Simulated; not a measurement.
CsAu: the effect of functional

The system is CsAu.

```
Au Cs
1.0
     4.31403    0.00000    0.00000
     0.00000    4.31403    0.00000
     0.00000    0.00000    4.31403
Au Cs
1 1
Direct
  0.00000 0.00000 0.00000
  0.50000 0.50000 0.50000
```

The cell isn't the ideal one: volume scaled by 1.04.

Alike in all runs:

```yaml
Program: an electronic-structure code
Task: single point
Potentials_or_basis: built-in PAW
k_mesh: 6 × 6 × 6
Occupations: fermi-dirac, width 0.05 eV
Spin: no spin polarisation
```

**Question.** One run gave: gap on the mesh 1.03 eV; pressure 0.5 GPa. Which functional did it use?
A. PBEsol
B. LDA
C. PBE
D. r2SCAN

**Answer.** C.

```tsv
functional	cutoff	gap on the mesh (eV)	pressure (GPa)
LDA	420 eV (not typed: the program's choice for these potentials)	0.94	-2.4
PBE	420 eV (not typed: the program's choice for these potentials)	1.03	0.5
PBEsol	420 eV (not typed: the program's choice for these potentials)	0.95	-1.2
r2SCAN	500 eV (not typed: the program's choice for these potentials)	1.35	-0.4
```

Caveats: spin-orbit coupling is left out, which moves the levels of the heavy elements; the PAW data sets come from PBE, with cores solved anew for the run's functional, which leaves a small shift of forces and pressure (some runs).

A k mesh can miss the band edges.

Wall times with 2 atoms in the input: LDA single point, 1 s; PBE single point, 1.3 s; PBEsol single point, 1.4 s; r2SCAN single point, 3.4 s. They ran on 2 threads of Arm Neoverse V1. Each time covers all that its run computed. The hosts were shared with other jobs. The program was a development build.
